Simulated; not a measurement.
CaTl₃: relaxation

input.yaml:

```yaml
crystal:
  lattice:
    - [4.78639132, 0.0, 0.0]
    - [0.0, 4.78639132, 0.0]
    - [0.0, 0.0, 4.78639132]
  atoms:
    - { symbol: Ca, position: [0.0, 0.0, 0.0] }
    - { symbol: Tl, position: [0.0, 0.5, 0.5] }
    - { symbol: Tl, position: [0.5, 0.0, 0.5] }
    - { symbol: Tl, position: [0.5, 0.5, 0.0] }
  symmetry: { tolerance: 0.0003 }
kpoints:
  mp_grid: { grid: [7, 7, 7], shift: [0, 0, 0] }
magnetization:
  spin_polarized: false
scf:
  occupations: { method: fermi_dirac }
  lower_state_search: "off"
hamiltonian:
  pseudopotentials: { kind: paw }
  xc: r2scan
basis:
  ecutwfc: 500
  fft_grid_basis: typed
relax:
  max_steps: 60
  cell: { p_target: 20.0 }
output:
  forces: true
  stress: true
  eigenvalues: true
  bader: true
  populations: true
  elf: true
  write_potential: true
  volumetric_format: npy
  dos:
    e_range: [-12, 8]
    de: 0.05
    projected: { site_lists: { Ca: [Ca], Tl: [Tl] } }
  write_density: true
checkpoint:
  read: saved_state
```

Run with:

```bash
dft run input.yaml --threads 2 --pin off --max-ram 3584MiB --backend cpu --events-out ev --progress --plain --runs-dir out
```

Origin of the cell: a database entry, scaled a little.

The smearing width isn't typed, so it takes its default of 0.1 eV.

The saved state is a converged single point of the same cell.

Steps («new basis» is an SCF on plane waves selected anew at the same cell):

```
step  ΔH (meV/atom)  max force component (eV/Å)  P (GPa)  volume (Å³)  SCF iterations   step was
   1            0.0                       0.000     0.95       109.65               7   accepted
   2         -362.9                       0.000     9.83        94.39               7   accepted
   3         -422.7                       0.000    26.26        81.48               7   accepted
   4         -440.4                       0.000    19.14        85.95               6   accepted
   5         -440.8                       0.000    19.99        85.35               5   accepted
   6         -440.6                       0.000    19.99        85.35               6  new basis
```

Step 1, with forces in eV/Å:

```xyz
4
Lattice="4.786 0.000 0.000 0.000 4.786 0.000 0.000 0.000 4.786" Properties=species:S:1:pos:R:3:forces:R:3 pbc="T T T" step=1
Ca    0.000    0.000    0.000    0.000    0.000    0.000
Tl    0.000    2.393    2.393    0.000    0.000    0.000
Tl    2.393    0.000    2.393    0.000    0.000    0.000
Tl    2.393    2.393    0.000    0.000    0.000    0.000
```

Step 2, with forces in eV/Å:

```xyz
4
Lattice="4.553 0.000 0.000 0.000 4.553 0.000 0.000 0.000 4.553" Properties=species:S:1:pos:R:3:forces:R:3 pbc="T T T" step=2
Ca    0.000    0.000    0.000    0.000    0.000    0.000
Tl    0.000    2.277    2.277    0.000    0.000    0.000
Tl    2.277    0.000    2.277    0.000    0.000    0.000
Tl    2.277    2.277    0.000    0.000    0.000    0.000
```

Step 3, with forces in eV/Å:

```xyz
4
Lattice="4.335 0.000 0.000 0.000 4.335 0.000 0.000 0.000 4.335" Properties=species:S:1:pos:R:3:forces:R:3 pbc="T T T" step=3
Ca    0.000    0.000    0.000    0.000    0.000    0.000
Tl    0.000    2.168    2.168    0.000    0.000    0.000
Tl    2.168    0.000    2.168    0.000    0.000    0.000
Tl    2.168    2.168    0.000    0.000    0.000    0.000
```

Step 4, with forces in eV/Å:

```xyz
4
Lattice="4.413 0.000 0.000 0.000 4.413 0.000 0.000 0.000 4.413" Properties=species:S:1:pos:R:3:forces:R:3 pbc="T T T" step=4
Ca    0.000    0.000    0.000    0.000    0.000    0.000
Tl    0.000    2.207    2.207    0.000    0.000    0.000
Tl    2.207    0.000    2.207    0.000    0.000    0.000
Tl    2.207    2.207    0.000    0.000    0.000    0.000
```

Step 6, with forces in eV/Å:

```xyz
4
Lattice="4.403 0.000 0.000 0.000 4.403 0.000 0.000 0.000 4.403" Properties=species:S:1:pos:R:3:forces:R:3 pbc="T T T" step=6
Ca    0.000    0.000    0.000    0.000    0.000    0.000
Tl    0.000    2.201    2.201    0.000    0.000    0.000
Tl    2.201    0.000    2.201    0.000    0.000    0.000
Tl    2.201    2.201    0.000    0.000    0.000    0.000
```

```yaml
Enthalpy_lowered_by: 440.6 meV/atom
Volume_change: -22.16 %
Final_pressure: 19.99 GPa
Relaxation_steps_listed: 6
Gap_on_the_mesh: none (metal)
```

Caveats: no moments, though an odd count or open d shells may carry them; no spin-orbit coupling, though heavy elements are present; the relaxation held the start's symmetry, so the end may be a saddle point.

It ran for 45 s of wall time on 2 CPU thread(s) of a shared host, from a saved density.
